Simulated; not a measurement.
NaNbO₂, a database entry at a rescaled volume

```xyz
8
Lattice="2.9475 0.0000 0.0000 -1.4737 2.5526 0.0000 0.0000 0.0000 11.6173" Properties=species:S:1:pos:R:3 pbc="T T T"
Nb    1.4739    0.8508    2.9043
Nb    0.0001    1.7018    8.7130
O    -0.0001    1.7018    1.6473
O     1.4736    0.8508    7.4560
O    -0.0001    1.7018    4.1613
O     1.4737    0.8510    9.9700
Na    0.0000    0.0000    0.0000
Na    0.0000    0.0000    5.8087
```

Single point with LDA, non-collinear spin. Cutoff 420 eV, PAW datasets, 10×10×3 Γ-centred k mesh, fermi-dirac filling (width 0.1 eV).

The state carries no moments; the state need not be the lowest.

**Contacts.** Nb–O at 2.12 Å: least valence density 0.64 e/Å³ and ELF 0.22 there. O–Na at 2.37 Å: least valence density 0.14 e/Å³ and ELF 0.03 there, a closed-shell (ionic or weak) contact. These are pseudo-fields; inside the PAW spheres they differ from the all-electron ones.
**Stress.** The pressure is -3.2 GPa (compression positive), so with the atoms held at these fractions the cell would first shrink.
**Electronic structure.** The gap is 1.21 eV, indirect (the least direct gap found is 1.52 eV).
**Formation energy.** -2.57 eV an atom against the elements' usual phases (free molecules for gases, crystals otherwise, with no correction for O₂ or N₂), so it is bound against them; other compounds may still compete. Relaxing would lower it.
**Charges.** Bader charges in e: Na +0.84, Nb +1.74, O -1.29. In the mean Nb gives up most and O takes most.

Origin: a database entry at a rescaled volume.

Timing: the run behind this (8 atoms in its input) took 23 s of wall time on 4 threads (processor not recorded). The program was a development build.
